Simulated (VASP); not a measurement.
# Al2O3 (R-3) in VASP: further runs

Aim: see how the results for Al2O3 move with the level of theory and the settings. Levels: BLYP, AM05, PW91. Tasks: band structure.

All numbers are computed with VASP 6.6.1; they aren't measurements. Logs are shortened: lines on timing, memory, paths and dates and some standing lists are left out, and cuts for length are marked.

## (1) The crystal as given

The structure is trigonal, space group R-3 (No. 148). The conventional cell has a = 4.798 Å, b = 4.798 Å, c = 13.388 Å, α = 90.00°, β = 90.00°, γ = 120.00°. Al (site symmetry 3) is surrounded by 6 O at 1.83 to 2.00 Å. Al (site symmetry -3) is surrounded by 6 O at 1.92 Å. Al (site symmetry -3) is surrounded by 6 O at 1.91 Å. Around O (site symmetry 1) lie 4 Al at 1.83 to 2.00 Å.

Measurements of this composition are mostly on another form, of space group No. 167.

## (2) Band structure, BLYP

The input, POSCAR:

```
Al2O3
1.0
    2.3988000139      1.3849478338      4.4627087000
   -2.3988000139      1.3849478338      4.4627087000
    0.0000000000     -2.7698956675      4.4627087000
Al O
4 6
Direct
    0.6931981500      0.6931981500      0.6931981500
    0.3068018500      0.3068018500      0.3068018500
    0.5000000000      0.5000000000      0.5000000000
    0.0000000000      0.0000000000      0.0000000000
    0.1079725200      0.3960377100      0.7203614700
    0.2796385300      0.8920274800      0.6039622900
    0.6039622900      0.2796385300      0.8920274800
    0.3960377100      0.7203614700      0.1079725200
    0.7203614700      0.1079725200      0.3960377100
    0.8920274800      0.6039622900      0.2796385300
```

The input, INCAR.step1:

```
  PREC = Accurate
  ENCUT = 520
  EDIFF = 1E-6
  ISMEAR = -1
  SIGMA = 0.05
  LREAL = False
  LASPH = True
  NELM = 100
  ALGO = Normal
  ISIF = 2
  LWAVE = False
  LCHARG = True
  GGA = B5
  ALDAX = 1.0
  AGGAX = 1.0
  AGGAC = 1.0
  ALDAC = 0.0
```

The input, KPOINTS.step1:

```
regular mesh
0
Gamma
  5 5 5
```

The input, INCAR.step2:

```
  PREC = Accurate
  ENCUT = 520
  EDIFF = 1E-6
  ISMEAR = 0
  SIGMA = 0.05
  LREAL = False
  LASPH = True
  NELM = 100
  ALGO = Normal
  ISIF = 2
  LWAVE = False
  LCHARG = False
  GGA = B5
  ALDAX = 1.0
  AGGAX = 1.0
  AGGAC = 1.0
  ALDAC = 0.0
  ICHARG = 11
```

The input, KPOINTS.step2:

```
path GLB1,BZGX,QFP1Z,LP
10
line-mode
reciprocal
 0.0000000000  0.0000000000  0.0000000000  G
 0.5000000000  0.0000000000  0.0000000000  L

 0.5000000000  0.0000000000  0.0000000000  L
 0.5000000000  0.2308730922 -0.2308730922  B1

 0.7691269078  0.5000000000  0.2308730922  B
 0.5000000000  0.5000000000  0.5000000000  Z

 0.5000000000  0.5000000000  0.5000000000  Z
 0.0000000000  0.0000000000  0.0000000000  G

 0.0000000000  0.0000000000  0.0000000000  G
 0.3654365461  0.0000000000 -0.3654365461  X

 0.6345634539  0.3654365461  0.0000000000  Q
 0.5000000000  0.5000000000  0.0000000000  F

 0.5000000000  0.5000000000  0.0000000000  F
 0.6345634539  0.6345634539  0.2308730922  P1

 0.6345634539  0.6345634539  0.2308730922  P1
 0.5000000000  0.5000000000  0.5000000000  Z

 0.5000000000  0.0000000000  0.0000000000  L
 0.7691269078  0.3654365461  0.3654365461  P
```

Potentials or basis: VASP PAW PBE potentials, release 64 (Al, O).

On the command line:

```
> cat potpaw_PBE.64/Al/POTCAR potpaw_PBE.64/O/POTCAR > POTCAR
> cp INCAR.step1 INCAR
> cp KPOINTS.step1 KPOINTS
> mpirun -np 1 vasp_std > vasp.out
> cp INCAR.step2 INCAR
> cp KPOINTS.step2 KPOINTS
> mpirun -np 1 vasp_std > vasp.out
```

OUTCAR:

```text
PREC = Accurate
   ENCUT = 520
   EDIFF = 1E-6
   ISMEAR = 0
   LREAL = False
   LASPH = True
   NELM = 100
   ISIF = 2
   GGA = B5
   ICHARG = 11

 ion  position               nearest neighbor table
   1  0.693  0.693  0.693-   5 1.83   8 1.83   9 1.83  10 2.00   6 2.00   7 2.00   3 2.59   4 2.79
                             4 2.79   4 2.79   2 2.86   2 2.86   2 2.86   3 3.35   3 3.35   3 3.35
   2  0.307  0.307  0.307-  10 1.83   7 1.83   6 1.83   5 2.00   9 2.00   8 2.00   3 2.59   4 2.79
                             4 2.79   4 2.79   1 2.86   1 2.86   1 2.86   3 3.35   3 3.35   3 3.35
   3  0.500  0.500  0.500-   7 1.92   8 1.92   6 1.92   9 1.92   5 1.92  10 1.92   1 2.59   2 2.59
                             2 3.35   1 3.35   2 3.35   2 3.35   1 3.35   1 3.35
   4  0.000  0.000  0.000-   7 1.91   8 1.91   6 1.91   9 1.91   5 1.91  10 1.91   1 2.79   1 2.79
                             2 2.79   2 2.79   1 2.79   2 2.79
   5  0.108  0.396  0.720-   1 1.83   4 1.91   3 1.92   2 2.00
   6  0.280  0.892  0.604-   2 1.83   4 1.91   3 1.92   1 2.00
   7  0.604  0.280  0.892-   2 1.83   4 1.91   3 1.92   1 2.00
   8  0.396  0.720  0.108-   1 1.83   4 1.91   3 1.92   2 2.00
   9  0.720  0.108  0.396-   1 1.83   4 1.91   3 1.92   2 2.00
  10  0.892  0.604  0.280-   2 1.83   4 1.91   3 1.92   1 2.00

  LATTYP: Found a trigonal (rhomboedric) cell.
 ALAT       =     5.2524366679
 COS(alpha) =     0.5828459811

  Lattice vectors:

 A1 = (   2.3988000139,   1.3849478338,   4.4627087000)
 A2 = (  -2.3988000139,   1.3849478338,   4.4627087000)
 A3 = (   0.0000000000,  -2.7698956675,   4.4627087000)

Analysis of symmetry for initial positions (statically):
=====================================================================
 Subroutine PRICEL returns:
 Original cell was already a primitive cell.

 Routine SETGRP: Setting up the symmetry group for a
 trigonal (rhombohedral) supercell.

 Subroutine GETGRP returns: Found  6 space group operations
 (whereof  6 operations were pure point group operations)
 out of a pool of 12 trial point group operations.

The static configuration has the point symmetry S_6 .

Analysis of symmetry for dynamics (positions and initial velocities):
=====================================================================
 Subroutine PRICEL returns:
 Original cell was already a primitive cell.

 Routine SETGRP: Setting up the symmetry group for a
 trigonal (rhombohedral) supercell.

 Subroutine GETGRP returns: Found  6 space group operations
 (whereof  6 operations were pure point group operations)
 out of a pool of 12 trial point group operations.

The dynamic configuration has the point symmetry S_6 .

 Subroutine INISYM returns: Found  6 space group operations
 (whereof  6 operations are pure point group operations),
 and found     1 'primitive' translations

----------------------------------------------------------------------------------------

                                     Primitive cell

  volume of cell :      88.9564

  direct lattice vectors                    reciprocal lattice vectors
     2.398800014  1.384947834  4.462708700     0.208437551  0.120341476  0.074693052
    -2.398800014  1.384947834  4.462708700    -0.208437551  0.120341476  0.074693052
     0.000000000 -2.769895668  4.462708700     0.000000000 -0.240682952  0.074693052

  length of vectors
     5.252436668  5.252436668  5.252436668     0.252006618  0.252006618  0.252006618

  position of ions in fractional coordinates (direct lattice)
     0.693198150  0.693198150  0.693198150
     0.306801850  0.306801850  0.306801850
     0.500000000  0.500000000  0.500000000
     0.000000000  0.000000000  0.000000000
     0.107972520  0.396037710  0.720361470
     0.279638530  0.892027480  0.603962290
     0.603962290  0.279638530  0.892027480
     0.396037710  0.720361470  0.107972520
     0.720361470  0.107972520  0.396037710
     0.892027480  0.603962290  0.279638530

  ion indices of the primitive-cell ions
   primitive index   ion index
                 1           1
                 2           2
                 3           3
                 4           4
                 5           5
                 6           6
                 7           7
                 8           8
                 9           9
                10          10

----------------------------------------------------------------------------------------

 KPOINTS: path GLB1,BZGX,QFP1Z,LP

Interpolating k-points between supplied coordinates.

 Line segments in fractional coordinates (reciprocal lattice):
    0.000000  0.000000  0.000000  ...  0.500000  0.000000  0.000000
    0.500000  0.000000  0.000000  ...  0.500000  0.230873 -0.230873
    0.769127  0.500000  0.230873  ...  0.500000  0.500000  0.500000
    0.500000  0.500000  0.500000  ...  0.000000  0.000000  0.000000
    0.000000  0.000000  0.000000  ...  0.365437  0.000000 -0.365437
    0.634563  0.365437  0.000000  ...  0.500000  0.500000  0.000000
    0.500000  0.500000  0.000000  ...  0.634563  0.634563  0.230873
    0.634563  0.634563  0.230873  ...  0.500000  0.500000  0.500000
    0.500000  0.000000  0.000000  ...  0.769127  0.365437  0.365437

 Generated    10 points on each line segment, for a total of     90 k-points:

 Following reciprocal coordinates:
            Coordinates               Weight
  0.000000  0.000000  0.000000      0.011111
  0.055556  0.000000  0.000000      0.011111
  0.111111  0.000000  0.000000      0.011111
  0.166667  0.000000  0.000000      0.011111
  0.222222  0.000000  0.000000      0.011111
  0.277778  0.000000  0.000000      0.011111
[... 16 lines left out ...]
  0.709321  0.500000  0.290679      0.011111
  0.679418  0.500000  0.320582      0.011111
 [... further k-points ...]
   k-points           NKPTS =     90   k-points in BZ     NKDIM =     90   number of bands    NBANDS=     30
   number of dos      NEDOS =    301   number of ions     NIONS =     10
   total plane-waves  NPLWV =  64000
   dimension x,y,z NGX =    40 NGY =   40 NGZ =   40
   dimension x,y,z NGXF=    80 NGYF=   80 NGZF=   80
   ions per type =               4   6
   NGX,Y,Z   is equivalent  to a cutoff of  12.66, 12.66, 12.66 a.u.
   NGXF,Y,Z  is equivalent  to a cutoff of  25.32, 25.32, 25.32 a.u.
 SYSTEM =  unknown system
   PREC   = accura    normal or accurate (medium, high low for compatibility)
   ISTART =      0    job   : 0-new  1-cont  2-samecut
   ICHARG =     11    charge: 1-file 2-atom 10-const
   ISPIN  =      1    spin polarized calculation?
   LNONCOLLINEAR =      F non collinear calculations
   LSORBIT =      F    spin-orbit coupling
   LASPH  =      T    aspherical Exc in radial PAW
   ENCUT  =  520.0 eV  38.22 Ry    6.18 a.u.   9.77  9.77  9.77*2*pi/ulx,y,z
   NELM   =    100;   NELMIN=  2; NELMDL=  0     # of ELM steps
   EDIFF  = 0.1E-05   stopping-criterion for ELM
   LREAL  =      F    real-space projection
   EDIFFG = 0.1E-04   stopping-criterion for IOM
   NSW    =      0    number of steps for IOM
   IBRION =     -1    ionic relax: 0-MD 1-quasi-New 2-CG
   NFREE  =      0    steps in history (QN), initial steepest desc. (CG)
   ISIF   =      2    stress and relaxation
   ISYM   =      2    0-nonsym 1-usesym 2-fastsym
   POTIM  = 0.5000    time-step for ionic-motion
   TEBEG  =    0.0;   TEEND  =   0.0 temperature during run
   PSTRESS=    0.0 pullay stress
   NELECT =      48.0000    total number of electrons
   NUPDOWN=      -1.0000    fix difference up-down
   EMIN   =  10.00;   EMAX   =-10.00  energy-range for DOS
   EFERMI =   0.00;   METHOD = LEGACY
   ISMEAR =     0;   SIGMA  =   0.05  broadening in eV -4-tet -1-fermi 0-gaus
   EFERMI_NEDOS =   21; number of points for ismear=-14 and -15
   IALGO  =     38    algorithm
   IMIX   =      4    mixing-type and parameters
     AMIX     =   0.40;   BMIX     =  1.00
     AMIX_MAG =   1.60;   BMIX_MAG =  1.00
  volume/ion in A,a.u.               =       8.90        60.03
  Fermi-wavevector in a.u.,A,eV,Ry     =   1.332793  2.518614 24.168548  1.776338
  Thomas-Fermi vector in A             =   2.461701
   LORBIT       =      0    0 simple, 1 ext, 2 COOP (PROOUT), +10 PAW based schemes
   GGA     = B5    functional components
   LHFCALC =     F    Hartree Fock is set to
   AEXX    =    0.0000 exact exchange contribution
   IVDW    =     0    specifies the selected vdW correction
   LEPSILON=     F    determine dielectric tensor
   LRPA    =     F    only Hartree local field effects (RPA)
 non-spin polarized calculation
 Gauss-broadening in eV      SIGMA  =   0.05
  energy-cutoff  :      520.00
  volume of cell :       88.96
 maximum number of plane-waves:      2419
 NGX is ok and might be reduce to    40

 number of electron      47.9999997 magnetization

 Free energy of the ion-electron system (eV)
  ---------------------------------------------------
  ext. energy  EPLUGINS =         0.00000000
  ---------------------------------------------------
  free energy    TOTEN  =       -70.55042324 eV

  energy without entropy =      -70.55042324  energy(sigma->0) =      -70.55042324

 E-fermi :   6.0727     XC(G=0): -10.8207

 val. band max:        5.7619490680   @ k =   0.1218   0.0000  -0.1218
 cond. band min:      12.0612601814   @ k =   0.0000   0.0000   0.0000
 fundamental gap:      6.2993111135
 Fermi energy:         6.0727184754

 k-point     1 :       0.0000    0.0000    0.0000
  band No.  band energies     occupation
      1     -13.3404      2.00000
      2     -10.9698      2.00000
      3     -10.6330      2.00000
      4     -10.6330      2.00000
      5     -10.6198      2.00000
      6     -10.6198      2.00000
[... 22 lines left out ...]
     29      17.7140      0.00000
     30      17.7585      0.00000
[... 728 lines left out ...]
  band No.  band energies     occupation
      1     -12.5376      2.00000
      2     -11.6025      2.00000
      3     -11.1994      2.00000
      4     -11.0555      2.00000
      5     -10.4514      2.00000
      6     -10.4182      2.00000
[... 22 lines left out ...]
     29      16.8709      0.00000
     30      17.1349      0.00000

 [... further k-points ...]

------------------------ aborting loop because EDIFF is reached ----------------------------------------

  FORCE on cell =-STRESS in cart. coord.  units (eV):
  Direction    XX          YY          ZZ          XY          YZ          ZX
  --------------------------------------------------------------------------------------
  -------------------------------------------------------------------------------------
  Total        6.6527218      6.6527218      6.1525926     -0.0000001      0.0000000      0.0000000
  in kB      119.8209332    119.8209332    110.8131988     -0.0000018      0.0000000      0.0000000
  external PRESSURE =     116.8183551 kB  Pullay stress =       0.0000000 kB

 VOLUME and BASIS-vectors are now :
 -----------------------------------------------------------------------------
  energy-cutoff  :      520.00
  volume of cell :       88.96
      direct lattice vectors                 reciprocal lattice vectors
     2.398800014  1.384947834  4.462708700     0.208437551  0.120341476  0.074693052
    -2.398800014  1.384947834  4.462708700    -0.208437551  0.120341476  0.074693052
     0.000000000 -2.769895668  4.462708700     0.000000000 -0.240682952  0.074693052

 POSITION                                       TOTAL-FORCE (eV/Angst)
 -----------------------------------------------------------------------------------
      0.00000      0.00000      9.28062         0.000000      0.000000      0.212384
      0.00000      0.00000      4.10750         0.000000     -0.000000     -0.212384
      0.00000      0.00000      6.69406         0.000000      0.000000     -0.000000
      0.00000      0.00000      0.00000         0.000000      0.000000     -0.000000
     -0.69101     -1.29730      5.46401        -0.038070     -0.134830      0.225504
     -1.46900     -0.05022      7.92411        -0.135801     -0.034445     -0.225504
      0.77799     -1.24708      7.92411         0.097731     -0.100384     -0.225504
     -0.77799      1.24708      5.46401        -0.097731      0.100384      0.225504
      1.46900      0.05022      5.46401         0.135801      0.034445      0.225504
      0.69101      1.29730      7.92411         0.038070      0.134830     -0.225504
 -----------------------------------------------------------------------------------
    total drift:                               -0.000000     -0.000000      0.000000

  FREE ENERGIE OF THE ION-ELECTRON SYSTEM (eV)
  ---------------------------------------------------
  free  energy   TOTEN  =       -70.5504232379 eV

  energy  without entropy=      -70.5504232379  energy(sigma->0) =      -70.55042324
```

It took 4.9 min on 1 thread of Intel Xeon Platinum 8375C at 2.90GHz (Ice Lake), shared host; peak memory 0.32 GiB.

Results:

```yaml
Band_gap_on_the_k_mesh: 6.30 eV, indirect (least direct gap 6.32 eV)
Band_gap_along_the_path: 6.30 eV, indirect (least direct gap 6.32 eV)
```

Levels at the corners of the path, in eV from the valence-band top:
```csv
point,band 22,band 23,band 24,band 25,band 26,band 27
Γ,-0.05,-0.02,-0.02,6.30,9.26,10.97
L,-0.86,-0.22,-0.22,9.33,9.47,9.67
L,-0.86,-0.22,-0.22,9.33,9.47,9.67
B1,-0.76,-0.50,-0.29,9.41,9.71,10.05
B,-0.76,-0.50,-0.29,9.41,9.71,10.05
Z,-0.80,-0.07,-0.07,8.46,8.62,10.66
Z,-0.80,-0.07,-0.07,8.46,8.62,10.66
Γ,-0.05,-0.02,-0.02,6.30,9.26,10.97
Γ,-0.05,-0.02,-0.02,6.30,9.26,10.97
X,-0.70,-0.43,-0.30,9.18,9.69,9.92
Q,-0.70,-0.43,-0.30,9.18,9.69,9.92
F,-0.74,-0.43,-0.38,9.54,9.57,10.17
F,-0.74,-0.43,-0.38,9.54,9.57,10.17
P1,-0.72,-0.59,-0.31,9.70,9.73,10.09
P1,-0.72,-0.59,-0.31,9.70,9.73,10.09
Z,-0.80,-0.07,-0.07,8.46,8.62,10.66
L,-0.86,-0.22,-0.22,9.33,9.47,9.67
P,-0.72,-0.59,-0.31,9.70,9.73,10.09
```

Caveat: the log is that of the step along the path at fixed density, whose energy, stress, charges and moments have no meaning; the PAW data sets were made with another functional, which shifts forces and pressure a little. As with any semilocal functional, this BLYP gap is likely too small.

(Continued in part 2 of 2.)
